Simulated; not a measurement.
# Settings and field gradients in CaBr2

Cell: a computed structure from the Materials Project (it need not be an observed phase).

```
Ca Br
1.0
     6.65497    0.00000    0.00000
     0.00000    6.90553    0.00000
     0.00000    0.00000    4.36577
Ca Br
2 4
Direct
  0.00000 0.00000 0.00000
  0.50000 0.50000 0.50000
  0.27545 0.32747 0.00000
  0.72455 0.67253 0.00000
  0.77545 0.17253 0.50000
  0.22455 0.82747 0.50000
```

Atom numbers follow the list; atoms alike are taken as one site, whose name carries the number of the first.

Reference run. Level of theory: DFT, PBE, plane waves and PAW, scalar-relativistic, 420 eV cutoff, Γ-centred 4×4×6 k-points, Fermi–Dirac smearing 0.02 eV.

It gives V_zz (10²¹ V/m²) Br -12.16 (η 0.51), Ca -0.61 (η 0.24). Each of these runs changes the input as listed (caps on SCF iterations aside):

A. scf.occupations.width: 0.02 → not typed; scf.occupations.method: fermi_dirac → tetrahedron; kpoints.mp_grid.grid: [4, 4, 6] → [3, 3, 5]; scf.occupations.method: tetrahedron → fermi_dirac; scf.occupations.width: not typed → 0.1
B. hamiltonian.xc: pbe → lda; scf.mixing.algorithm: not typed → msr1; scf.mixing.beta: not typed → 0.1

Problem. How does each run end, and how far do the gradients move?

Solution. 

```
run    Br V_zz (η)   Ca V_zz (η)  largest change of a gradient tensor, all atoms                                          note
  A  -12.15 (0.51)  -0.61 (0.24)                                            0.00  converged; mesh coarser than the reference's
  B  -12.17 (0.50)  -0.57 (0.20)                                            0.05                 converged; another functional
```

Run B moves them most, on Ca (V_zz from -0.61 to -0.57).

In run B the shift comes from hamiltonian.xc: the other keys steer the path to self-consistency or leave the density as it is.

Run times: 3 timed runs behind this (inputs of 6 atoms) took 7.7 to 21 s of wall time each, on one thread of Arm Neoverse V1. Launch command: `dft run input.yaml --threads 1 --pin off --max-ram 2560MiB --backend cpu --events-out ev --progress --plain --runs-dir out`. The hosts were shared, so the times are rough. The program was a development build.
